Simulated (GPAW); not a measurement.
Here is a GPAW 26.7.0 calculation.

The input run.py:

```python
from ase import Atoms
from ase.filters import FrechetCellFilter
from ase.io import write
from ase.optimize import BFGS
from ase.units import GPa
from gpaw import GPAW, PW, setup_paths

setup_paths.insert(0, '.')

atoms = Atoms(['Pb', 'Zr', 'O', 'O', 'O'],
              cell=[[4.208933, 0.0, 0.0],
                    [0.0, 4.208933, 0.0],
                    [0.0, 0.0, 4.208933]],
              scaled_positions=[[0.5, 0.5, 0.5],
                                [0.0, 0.0, 0.0],
                                [0.0, 0.5, 0.0],
                                [0.0, 0.0, 0.5],
                                [0.5, 0.0, 0.0]],
              pbc=True)

calc = GPAW(mode=PW(800),
            xc='PBEsol',
            kpts={'size': (6, 6, 6), 'gamma': True},
            occupations={'name': 'fermi-dirac', 'width': 0.05},
            nbands=38,
            convergence={'density': 1e-05, 'forces': 0.0001},
            maxiter=150,
            txt='gpaw.txt')
atoms.calc = calc
opt = BFGS(FrechetCellFilter(atoms, scalar_pressure=5 * GPa), trajectory='relax.traj', logfile='-')
done = opt.run(fmax=0.02, steps=60)
calc.write('gs.gpw')
write('result.traj', atoms)
print('Converged:', done)
print('Cell:', atoms.cell.cellpar().round(4))
print('Volume:', round(atoms.get_volume(), 4))
print(atoms.get_scaled_positions().round(5))
```

Potentials or basis: PAW data sets generated in the run's folder for this functional, pw.

Launch:

```sh
$ gpaw-setup -f PBEsol O Pb Zr
$ OMP_NUM_THREADS=1 python run.py
```

**Question.** What does it give for the relaxed cell?

**Answer.** a = 4.095 Å, b = 4.095 Å, c = 4.095 Å, α = 90.00°, β = 90.00°, γ = 90.00°.

**Question.** Estimate the space group after relaxing (to 0.05 Å).

**Answer.** Pm-3m (No. 221).

Final structure:
```cif
data_structure
_symmetry_space_group_name_H-M 'P 1'
_symmetry_Int_Tables_number 1
_cell_length_a 4.0948
_cell_length_b 4.0948
_cell_length_c 4.0948
_cell_angle_alpha 90.000
_cell_angle_beta 90.000
_cell_angle_gamma 90.000
_cell_volume 68.66
loop_
_atom_site_label
_atom_site_type_symbol
_atom_site_fract_x
_atom_site_fract_y
_atom_site_fract_z
_atom_site_occupancy
Pb1 Pb 0.50000 0.50000 0.50000 1
Zr1 Zr 0.00000 0.00000 0.00000 1
O1 O 0.00000 0.50000 0.00000 1
O2 O 0.00000 0.00000 0.50000 1
O3 O 0.50000 0.00000 0.00000 1
```

Caveat: the real-space grid changes only in steps as the cell moves.

Run time: the PBEsol cell relaxation behind this (5 atoms in its input) needed 2.8 min on one thread of Arm Neoverse V2. The host was shared, so the time is rough.
